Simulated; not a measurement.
# What a change of settings does to a run on Cu

Structure from Materials Project entry mp-998890 (possibly hypothetical), not relaxed further. The listed cell was then made from it by scaling, straining or moving an atom.

First run: DFT, r2SCAN, all-electron LAPW, scalar-relativistic.

Command: `dft run input.yaml --threads 1 --pin off --max-ram 2048MiB --backend cpu --events-out ev --progress --plain --runs-dir out` The run took 49 s on 1 thread of AMD EPYC 7R43 64-Core Processor (Zen 3) (shared host), peak memory 0.61 GiB.

```yaml
crystal:
  lattice:
    - [-1.4135908418, 1.4135908418, 1.3482292359]
    - [1.4135908418, -1.4135908418, 1.3482292359]
    - [1.4135908418, 1.4135908418, -1.3482292359]
  atoms:
    - { symbol: Cu, position: [0.0, 0.0, 0.0] }
kpoints:
  mp_grid: { grid: [18, 18, 18] }
scf:
  occupations: { method: fermi_dirac, width: 0.05 }
hamiltonian:
  xc: r2scan
  pseudopotentials: { kind: all_electron, lapw: { basis_error: 0.001 } }
output:
  forces: true
  stress: true
  eigenvalues: true
```

Result: converged; pressure 11.71 GPa; 7 SCF iterations.

The input is then changed:

```diff
@@ -17,3 +17,5 @@
   stress: true
   eigenvalues: true
+magnetization:
+  spin_polarized: true
```

Q: What does the second run give?

A: It converged; pressure 11.71 GPa; moment 0.00 μB; 11 SCF iterations.
